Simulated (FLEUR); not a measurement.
Runs of FLEUR MaX-R8.1 (later development tree) on BaF2 (Frankdicksonite). The structure is cubic, space group Fm-3m (No. 225). Conventional cell: a = 6.200 Å, b = 6.200 Å, c = 6.200 Å, α = 90.00°, β = 90.00°, γ = 90.00°. Around Ba (site symmetry m-3m) lie 8 F at 2.68 Å. Around F (site symmetry -43m) lie 4 Ba at 2.68 Å. 

| task | level | spin | cell | k mesh | muffin-tin radii | max iterations | mixing factor | mixer | mixer history | gap on the mesh (eV) | V0 of scaled cells (Å³/atom) | B0 (GPa) |
| --- | --- | --- | --- | --- | --- | --- | --- | --- | --- | --- | --- | --- |
| single point | PBE | off | atoms moved at random, drawn with an rms of 0.05 Å | 8 × 8 × 8 | Ba 2.51, F 2.04 bohr | 60 | 0.05 | Anderson | 15 | 6.82 | - | - |
| single point | PBE | off | as given | 8 × 8 × 8 | Ba 2.51, F 2.04 bohr | 60 | 0.05 | Anderson | 15 | 6.82 | - | - |
| band structure | r2SCAN | off | as given | 8 × 8 × 8 | Ba 2.59, F 2.11 bohr | 60 | 0.05 | Anderson | 15 | 7.23 | - | - |
| band structure | r2SCAN | SOC, no magnetisation | as given | 6 × 6 × 6 | Ba 2.59, F 2.11 bohr | 60 | 0.05 | Anderson | 15 | 7.24 | - | - |
| equation of state | PBE | off | as given | 8 × 8 × 8 | Ba 2.51, F 2.04 bohr | - | - | - | - | - | (a) | 54 |
| equation of state | r2SCAN | off | as given | 8 × 8 × 8 | Ba 2.51, F 2.04 bohr | - | - | - | - | - | (b) | 57 |

Alike in all rows: potentials or basis all-electron, FLAPW; smearing fermi-dirac 0.05 eV; kmax 4.1 1/bohr.

Question: Fill in the values left out.

Answer: (a) 20.31; (b) 19.81.

Caveats: spin-orbit coupling is left out, which moves the levels of the heavy elements (some runs); the meta-GGA is that of a development version, with a GGA for the radial functions and cores and without core tails (some runs); spin-orbit coupling is added in second variation on a limited number of bands (some runs).

A k mesh can miss the band edges, and rows without SOC leave out spin-orbit coupling on Ba.

Wall times with 3 atoms in the input, where recorded: r2SCAN band structure, 86 s on one thread of Arm Neoverse V1; r2SCAN band structure with spin-orbit coupling, 7.2 min on one thread of Arm Neoverse V1; PBE single point (2 runs), 63 s to 28 min each on one thread of AMD EPYC 7R43 (Zen 3). Launch command of the longest: `inpgen -f crystal.txt -profile fastHighL; fleur_MPI`. Each time covers all that its run computed. The hosts were shared with other jobs, which can slow a run.
